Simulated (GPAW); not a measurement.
Runs of GPAW 26.7.0 on NaTiO2. The structure is trigonal, space group R-3m (No. 166). Conventional cell: a = 3.013 Å, b = 3.013 Å, c = 16.197 Å, α = 90.00°, β = 90.00°, γ = 120.00°. Around Ti (site symmetry -3m) lie 6 O at 2.07 Å. Na (site symmetry -3m) has 6 O at 2.35 Å as nearest neighbours. O (site symmetry 3m) has 3 Ti at 2.07 Å and 3 Na at 2.35 Å as nearest neighbours. The cell comes from a database or a generator and needn't be the stable form of this composition.

```tsv
task	level	potentials or basis	k mesh	ranks	band path	band points	pressure (GPa)	V0 of scaled cells (Å³/atom)	B0 (GPa)	largest force (eV/Å)
equation of state	LDA	the program's PAW data sets (release 1.2.1) made for this functional, pw	7 × 7 × 7	4	-	-	-	10.09	(b)	-
band structure	LDA	the program's PAW data sets (release 1.2.1) made for this functional, pw	7 × 7 × 7	-	GLB1,BZGX,QFP1Z,LP	100	-8.8	-	-	0.17
equation of state	PBEsol	PAW data sets generated in the run's folder for this functional, pw	10 × 10 × 10	4	-	-	-	10.45	171	-
single point	PBEsol	PAW data sets generated in the run's folder for this functional, pw	10 × 10 × 10	-	-	-	-2.9	-	-	(a)
band structure	PBEsol	PAW data sets generated in the run's folder for this functional, pw	7 × 7 × 7	-	GLB1,BZGX,QFP1Z,LP	100	-2.9	-	-	-
```

Alike in all rows: no spin polarisation; cell as given; cutoff (eV) 800; smearing fermi-dirac 0.05 eV.

Q: Fill in the values left out.

A: (a) 0.01; (b) 187.

Caveats: an odd number of electrons without spin polarisation forces a metal (some runs); a magnetic or distorted state may lie lower (some runs); the cell was scaled at fixed shape and fractional positions, which overstates the stiffness of a crystal with free parameters, most of all of layers and chains (some runs).

Not every run made on this cell is shown here.

Wall time of the runs with 4 atoms in the input: LDA equation of state, 3.8 min on 4 MPI ranks; LDA band structure, 5 min on one thread; PBEsol band structure, 5 min on one thread; PBEsol single point, 5.5 min on one thread; PBEsol equation of state, 12 min on 4 MPI ranks. They ran on Arm Neoverse V1 or Arm Neoverse V2. Each time covers all that its run computed. The hosts were shared, so the times are rough.
